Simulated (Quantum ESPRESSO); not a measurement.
The system is WO3.

```xyz
4
Lattice="3.8062 0.0000 0.0000 0.0000 3.8062 0.0000 0.0000 0.0000 3.8062" Properties=species:S:1:pos:R:3 pbc="T T T"
W     0.0000    0.0000    0.0000
O     1.9031    0.0000    0.0000
O     0.0000    1.9031    0.0000
O     0.0000    0.0000    1.9031
```

The cell comes from a database or a generator and needn't be the stable form of this composition.

Base run:

```yaml
Program: Quantum ESPRESSO 7.5
Functional: PBEsol
Potentials_or_basis: GBRV 1.5 PBEsol
Cutoff: 762 eV
Density_cutoff: 6095 eV
k_mesh: 10 × 10 × 10, shifted
Occupations: fermi-dirac, width 0.05 eV
Spin: no spin polarisation
```

Its results: pressure 0.5 GPa; electronic dielectric tensor (diagonal) 9.13.

Problem. The run is repeated on the same cell with these changes: k mesh from 10 × 10 × 10, shifted to 2 × 2 × 2, shifted. What comes out?

Solution. Pressure 0.0 GPa; electronic dielectric tensor (diagonal) 6.55.

Caveats: some runs use coarse meshes.

Time and hardware: of two timed runs behind this (inputs of 4 atoms), the shorter needed 3.3 min of wall time and the longer 20 min, on one thread of Intel Xeon at 2.5 GHz (Skylake/Cascade Lake). The hosts were shared, so the times are rough.
